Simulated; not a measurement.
## Vibrational response of SnS at 16 GPa

These are results of an electronic-structure code, DFT PBE+D3(BJ), scalar-relativistic, plane waves, PAW, not measurements. Settings: 420 eV plane-wave cutoff, Γ-centred 12×12×12 mesh, fixed occupations. No spin polarisation. Phonons by linear response, acoustic sum rule imposed.

The cell, relaxed at 16 GPa:
```yaml
crystal:
  lattice:
    - [0.00000, 2.70939, 2.70939]
    - [2.70939, 0.00000, 2.70939]
    - [2.70939, 2.70939, 0.00000]
  atoms:
    - { symbol: Sn, position: [0.50000, 0.50000, 0.50000] }
    - { symbol: S, position: [0.00000, 0.00000, 0.00000] }
```

Spin–orbit coupling is left out, which matters for heavy elements. Other phases may be more stable at this pressure. The bands were filled as in an insulator; under compression the gap may have closed between mesh points.

Optical modes at Γ; i marks an imaginary frequency:
```
frequency (cm⁻¹) degeneracy
             167           3
```

All 3 optical modes at Γ are real: no displacement of atoms at fixed cell lowers the energy to second order. Strains and modes at other wave vectors aren't tested by this run.

This rock-salt form isn't the usual stable structure of the compound at low pressure.

Cost: 1 run of about 0.79 core-minutes, on Intel Xeon Processor @ 2.50GHz (Skylake/Cascade Lake) (shared hosts).